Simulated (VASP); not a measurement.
# ZrSiO4 (Zircon) (I4_1/amd) in VASP: a series of runs, part 2 of 2

VASP 6.6.1.

## Step 3: Relaxation of cell and atoms, LDA, target pressure 8.46 GPa, at which the enthalpy is minimised

This run uses another cell than the first one, of 10.32 Å³/atom, 0.948 times its volume.

The input, INCAR:

```
  PREC = Accurate
  ENCUT = 600
  EDIFF = 1E-7
  ISMEAR = 0
  SIGMA = 0.03
  LREAL = F
  LASPH = T
  NELM = 80
  ALGO = Normal
  ISIF = 3
  LWAVE = F
  LCHARG = F
  GGA = CA
  IBRION = 2
  NSW = 90
  EDIFFG = -0.005
  PSTRESS = 84.6
  KPAR = 4
```

The input, KPOINTS:

```
Automatic mesh
0
Gamma
  6 6 6
```

The input, POSCAR:

```
ZrSiO4                                  
1.0
   -3.2403869844      3.2403869844      2.9475413048
    3.2403869844     -3.2403869844      2.9475413048
    3.2403869844      3.2403869844     -2.9475413048
  Zr              Si              O             
     2     2     8
Direct
     0.7500000000000000    0.2500000000000000    0.5000000000000000
     1.0000000000000000    0.0000000000000000    0.0000000000000000
     0.2500000000000000    0.7500000000000000    0.5000000000000000
     0.5000000000000000    0.5000000000000000    0.0000000000000000
     0.1336460993601812    0.3195275116902986    0.8141185876698824
     0.0695275116902986    0.7554089240204089    0.6858814123301176
     0.5054089240204089    0.3195275116902986    0.1858814123301174
     0.0695275116902986    0.3836460993601811    0.3141185876698825
     0.6163539006398187    0.9304724883097014    0.6858814123301176
     0.6804724883097014    0.8663539006398187    0.1858814123301174
     0.2445910759795911    0.9304724883097014    0.3141185876698825
     0.6804724883097014    0.4945910759795910    0.8141185876698824
```

Potentials or basis: VASP PAW LDA potentials, release 64 (Zr_sv, Si, O).

Command:

```
> cat potpaw_LDA.64/Zr_sv/POTCAR potpaw_LDA.64/Si/POTCAR potpaw_LDA.64/O/POTCAR > POTCAR
> mpirun -np 4 vasp_std > vasp.out
```

OUTCAR:

```text
PREC = Accurate
   ENCUT = 600
   EDIFF = 1E-7
   ISMEAR = 0
   LREAL = F
   LASPH = T
   NELM = 80
   ISIF = 3
   GGA = CA
   IBRION = 2
   NSW = 90
   EDIFFG = -0.005
   PSTRESS = 84.6

 ion  position               nearest neighbor table
   1  0.750  0.250  0.500-   7 2.08  12 2.08  10 2.08   5 2.08   6 2.24  11 2.24   8 2.24   9 2.24
                             3 2.95   3 2.95   2 3.56   2 3.56   2 3.56   2 3.56
   2  0.000  0.000  0.000-   8 2.08   6 2.08  11 2.08   9 2.08   7 2.24  12 2.24   5 2.24  10 2.24
                             4 2.95   4 2.95   1 3.56   1 3.56   1 3.56   1 3.56
   3  0.250  0.750  0.500-   9 1.61   6 1.61  11 1.61   8 1.61   1 2.95   1 2.95
[... 1465 lines left out ...]
  volume of cell :      123.80
      direct lattice vectors                 reciprocal lattice vectors
    -3.240386984  3.240386984  2.947541305     0.000000000  0.154302558  0.169632907
     3.240386984 -3.240386984  2.947541305     0.154302558  0.000000000  0.169632907
     3.240386984  3.240386984 -2.947541305     0.154302558  0.154302558  0.000000000

 POSITION                                       TOTAL-FORCE (eV/Angst)
 -----------------------------------------------------------------------------------
      0.00000      3.24039      1.47377         0.000000     -0.000000     -0.000000
      0.00000      0.00000      0.00000         0.000000     -0.000000     -0.000000
      3.24039      0.00000      1.47377         0.000000     -0.000000     -0.000000
      0.00000      0.00000      2.94754         0.000000     -0.000000     -0.000000
      3.24039      2.03573     -1.06390        -0.000000     -0.003242     -0.003366
      4.44504      0.00000      0.40987         0.003242     -0.000000     -0.003366
      0.00000      1.20466      1.88364         0.000000      0.003242     -0.003366
      2.03573      0.00000      0.40987        -0.003242     -0.000000     -0.003366
      3.24039      1.20466      2.53767         0.000000      0.003242      0.003366
      1.20466      0.00000      4.01144         0.003242      0.000000      0.003366
      3.24039     -1.20466      2.53767         0.000000     -0.003242      0.003366
      2.03573      3.24039      1.06390        -0.003242     -0.000000      0.003366
 -----------------------------------------------------------------------------------
    total drift:                                0.000000     -0.000000      0.000000

  FREE ENERGIE OF THE ION-ELECTRON SYSTEM (eV)
  ---------------------------------------------------
  free  energy   TOTEN  =      -115.4216054604 eV

  energy  without entropy=     -115.4216054604  energy(sigma->0) =     -115.42160546

  enthalpy is  TOTEN    =      -108.8846815497 eV   P V=        6.5369239108

 reached required accuracy - stopping structural energy minimisation
```

Wall time 34 s (4 MPI ranks of Intel Xeon 6975P-C (Granite Rapids), shared host); peak memory 0.36 GiB.

Results:

```
Free energy                  : -115.4216 eV
Pressure after relaxing      : 8.5 GPa
Largest force after relaxing : 0.005 eV/Å
Band gap on the k mesh       : 4.96 eV, indirect (least direct gap 5.29 eV)
```

Forces on the atoms (eV/Å):
```
Zr   0.000  0.000  0.000
Zr   0.000  0.000  0.000
Si   0.000  0.000  0.000
Si   0.000  0.000  0.000
O    0.000 -0.003 -0.003
O    0.003  0.000 -0.003
O    0.000  0.003 -0.003
O   -0.003  0.000 -0.003
O    0.000  0.003  0.003
O    0.003  0.000  0.003
O    0.000 -0.003  0.003
O   -0.003  0.000  0.003
```

Final structure:
```
Zr Si O
1.0
    -3.24039    3.24039    2.94754
     3.24039   -3.24039    2.94754
     3.24039    3.24039   -2.94754
Zr Si O
2 2 8
Direct
  0.75000 0.25000 0.50000
  0.00000 0.00000 0.00000
  0.25000 0.75000 0.50000
  0.50000 0.50000 0.00000
  0.13365 0.31953 0.81412
  0.06953 0.75541 0.68588
  0.50541 0.31953 0.18588
  0.06953 0.38365 0.31412
  0.61635 0.93047 0.68588
  0.68047 0.86635 0.18588
  0.24459 0.93047 0.31412
  0.68047 0.49459 0.81412
```

Levels at points of the mesh, in eV from the valence-band top:
| k point | band 37 | band 38 | band 39 | band 40 | band 41 | band 42 | band 43 | band 44 |
| --- | --- | --- | --- | --- | --- | --- | --- | --- |
| (0.00, 0.00, 0.00) | -0.60 | -0.51 | -0.51 | 0.00 | 5.29 | 5.66 | 5.77 | 5.77 |
| (0.50, 0.00, 0.00) | -0.97 | -0.91 | -0.31 | -0.13 | 5.21 | 5.43 | 6.18 | 6.30 |
| (0.50, 0.50, 0.00) | -1.02 | -1.02 | -0.68 | -0.68 | 4.99 | 4.99 | 6.10 | 6.10 |
| (0.50, 0.50, 0.50) | -1.20 | -1.20 | -0.72 | -0.72 | 5.89 | 5.89 | 6.28 | 6.28 |

Caveat: the relaxation stopped at its first step, so nothing moved; the cell is relaxed towards a set pressure, so the enthalpy falls and the energy may rise.

## Step 4: Relaxation of cell and atoms, LDA

The input, INCAR:

```
PREC = Accurate
ENCUT = 600
EDIFF = 1E-6
ISMEAR = 0
SIGMA = 0.03
LREAL = F
LASPH = T
NELM = 80
ALGO = Normal
ISIF = 3
LWAVE = F
LCHARG = F
GGA = CA
IBRION = 2
NSW = 90
EDIFFG = -0.01
KPAR = 4
```

KPOINTS is that of step 3.

The input, POSCAR:

```
ZrSiO4
1.0
   -3.3035000000      3.3035000000      2.9910000000
    3.3035000000     -3.3035000000      2.9910000000
    3.3035000000      3.3035000000     -2.9910000000
Zr Si O
2 2 8
Direct
    0.7500000000      0.2500000000      0.5000000000
    0.0000000000      0.0000000000      0.0000000000
    0.2500000000      0.7500000000      0.5000000000
    0.5000000000      0.5000000000      0.0000000000
    0.1364000000      0.3203000000      0.8161000000
    0.0703000000      0.7542000000      0.6839000000
    0.5042000000      0.3203000000      0.1839000000
    0.0703000000      0.3864000000      0.3161000000
    0.6136000000      0.9297000000      0.6839000000
    0.6797000000      0.8636000000      0.1839000000
    0.2458000000      0.9297000000      0.3161000000
    0.6797000000      0.4958000000      0.8161000000
```

Command:

```
> cat potpaw_LDA.64/Zr_sv/POTCAR potpaw_LDA.64/Si/POTCAR potpaw_LDA.64/O/POTCAR > POTCAR
> mpirun -np 4 vasp_std > vasp.out
```

Wall time 5.5 min (4 MPI ranks of Intel Xeon Platinum 8488C (Sapphire Rapids), shared host); peak memory 0.39 GiB.

The run converged. Its results:

```
Free energy                            : -115.5524 eV
Relaxed volume                         : 10.67 Å³/atom
Relaxed cell                           : a = 5.511 Å, b = 5.511 Å, c = 5.511 Å, α = 106.91°, β = 106.91°, γ = 114.73°
Space group after relaxing (to 0.05 Å) : I4_1/amd (No. 141)
Energy gained by relaxing              : 3.8 meV/atom
Ionic steps                            : 7
Pressure after relaxing                : 0.0 GPa
Largest force after relaxing           : 0.004 eV/Å
Band gap on the k mesh                 : 4.78 eV, indirect (least direct gap 5.05 eV)
```

Forces on the atoms (eV/Å):
```
Zr   0.000  0.000  0.000
Zr   0.000  0.000  0.000
Si   0.000  0.000  0.000
Si   0.000  0.000  0.000
O    0.000  0.001 -0.003
O   -0.001  0.000 -0.003
O    0.000 -0.001 -0.003
O    0.001  0.000 -0.003
O    0.000 -0.001  0.003
O   -0.001  0.000  0.003
O    0.000  0.001  0.003
O    0.001  0.000  0.003
```

Step by step:
| step | energy change (eV) | largest force (eV/Å) | pressure (GPa) | volume (Å³) |
| --- | --- | --- | --- | --- |
| 1 | 0.0000 | 0.3087 | -4.16 | 130.56 |
| 2 | 0.0026 | 0.1607 | 5.24 | 125.30 |
| 3 | -0.0442 | 0.0936 | 0.29 | 127.93 |
| 4 | -0.0442 | 0.0891 | 0.37 | 127.88 |
| 5 | -0.0429 | 0.1660 | -0.47 | 128.12 |
| 6 | -0.0449 | 0.0105 | 0.06 | 127.97 |
| 7 | -0.0450 | 0.0038 | -0.05 | 128.02 |

Final structure:
```yaml
crystal:
  lattice:
    - [-3.28161, 3.28161, 2.97205]
    - [3.28161, -3.28161, 2.97205]
    - [3.28161, 3.28161, -2.97205]
  atoms:
    - { symbol: Zr, position: [0.75000, 0.25000, 0.50000] }
    - { symbol: Zr, position: [0.00000, 0.00000, 0.00000] }
    - { symbol: Si, position: [0.25000, 0.75000, 0.50000] }
    - { symbol: Si, position: [0.50000, 0.50000, 0.00000] }
    - { symbol: O, position: [0.13439, 0.31917, 0.81523] }
    - { symbol: O, position: [0.06917, 0.75394, 0.68477] }
    - { symbol: O, position: [0.50394, 0.31917, 0.18477] }
    - { symbol: O, position: [0.06917, 0.38439, 0.31523] }
    - { symbol: O, position: [0.61561, 0.93083, 0.68477] }
    - { symbol: O, position: [0.68083, 0.86561, 0.18477] }
    - { symbol: O, position: [0.24606, 0.93083, 0.31523] }
    - { symbol: O, position: [0.68083, 0.49606, 0.81523] }
```

Levels at points of the mesh, in eV from the valence-band top:
| k point | band 37 | band 38 | band 39 | band 40 | band 41 | band 42 | band 43 | band 44 |
| --- | --- | --- | --- | --- | --- | --- | --- | --- |
| (0.00, 0.00, 0.00) | -0.58 | -0.54 | -0.54 | 0.00 | 5.05 | 5.45 | 5.54 | 5.54 |
| (0.50, 0.00, 0.00) | -0.98 | -0.86 | -0.27 | -0.16 | 4.99 | 5.22 | 5.96 | 6.06 |
| (0.50, 0.50, 0.00) | -0.97 | -0.97 | -0.64 | -0.64 | 4.81 | 4.81 | 5.90 | 5.90 |
| (0.50, 0.50, 0.50) | -1.15 | -1.15 | -0.76 | -0.76 | 5.62 | 5.62 | 6.01 | 6.01 |

A k mesh can miss the band edges. LDA gaps usually lie below the measured ones, often by a third to a half.

## Step 5: Relaxation of cell and atoms, LDA

This run uses another cell than the first one, of 10.67 Å³/atom, 0.981 times its volume.

Edit INCAR of step 4 so:

```diff
@@ -2,3 +2,3 @@
 ENCUT = 600
-EDIFF = 1E-6
+EDIFF = 1E-7
 ISMEAR = 0
@@ -15,3 +15,3 @@
 NSW = 90
-EDIFFG = -0.01
+EDIFFG = -0.005
 KPAR = 4
```

KPOINTS is that of step 4.

The input, POSCAR:

```
ZrSiO4                                  
1.0
   -3.2816084159      3.2816084159      2.9720456523
    3.2816084159     -3.2816084159      2.9720456523
    3.2816084159      3.2816084159     -2.9720456523
  Zr              Si              O             
     2     2     8
Direct
     0.7500000000000000    0.2500000000000000    0.5000000000000000
     0.0000000000000000    0.0000000000000000    0.0000000000000000
     0.2500000000000000    0.7500000000000000    0.5000000000000000
     0.5000000000000000    0.5000000000000000    0.0000000000000000
     0.1343933822266204    0.3191653884571990    0.8152279937694215
     0.0691653884571990    0.7539373946877704    0.6847720062305785
     0.5039373946877704    0.3191653884571990    0.1847720062305786
     0.0691653884571990    0.3843933822266203    0.3152279937694215
     0.6156066177733797    0.9308346115428010    0.6847720062305785
     0.6808346115428010    0.8656066177733797    0.1847720062305786
     0.2460626053122295    0.9308346115428010    0.3152279937694215
     0.6808346115428010    0.4960626053122295    0.8152279937694215
```

Command:

```
> cat potpaw_LDA.64/Zr_sv/POTCAR potpaw_LDA.64/Si/POTCAR potpaw_LDA.64/O/POTCAR > POTCAR
> mpirun -np 4 vasp_std > vasp.out
```

Wall time 68 s (4 MPI ranks of Intel Xeon Platinum 8488C (Sapphire Rapids), shared host); peak memory 0.37 GiB.

The run converged. Its results:

| Item | Value |
| --- | --- |
| Free energy | -115.5440 eV |
| Pressure after relaxing | 0.0 GPa |
| Largest force after relaxing | 0.004 eV/Å |
| Band gap on the k mesh | 4.78 eV, indirect (least direct gap 5.05 eV) |

Forces on the atoms (eV/Å):
```
Zr   0.000  0.000  0.000
Zr   0.000  0.000  0.000
Si   0.000  0.000  0.000
Si   0.000  0.000  0.000
O    0.000  0.001 -0.004
O   -0.001  0.000 -0.004
O    0.000 -0.001 -0.004
O    0.001  0.000 -0.004
O    0.000 -0.001  0.004
O   -0.001  0.000  0.004
O    0.000  0.001  0.004
O    0.001  0.000  0.004
```

Final structure:
```xyz
12
Lattice="-3.2816 3.2816 2.9720 3.2816 -3.2816 2.9720 3.2816 3.2816 -2.9720" Properties=species:S:1:pos:R:3 pbc="T T T"
Zr    0.0000    3.2816    1.4860
Zr    0.0000    0.0000    0.0000
Si    3.2816    0.0000    1.4860
Si    0.0000    0.0000    2.9720
O     3.2816    2.0689   -1.0749
O     4.4943    0.0000    0.4111
O     0.0000    1.2127    1.8971
O     2.0689    0.0000    0.4111
O     3.2816    1.2127    2.5609
O     1.2127    0.0000    4.0469
O     3.2816   -1.2127    2.5609
O     2.0689    3.2816    1.0749
```

Levels at points of the mesh, in eV from the valence-band top:
```tsv
k point	band 38	band 39	band 40	band 41	band 42	band 43
(0.00, 0.00, 0.00)	-0.54	-0.54	0.00	5.05	5.45	5.54
(0.50, 0.00, 0.00)	-0.86	-0.27	-0.16	4.99	5.22	5.96
(0.50, 0.50, 0.00)	-0.97	-0.64	-0.64	4.81	4.81	5.90
(0.50, 0.50, 0.50)	-1.15	-0.76	-0.76	5.62	5.62	6.01
```

Caveat: the relaxation stopped at its first step, so nothing moved. A k mesh can miss the band edges.
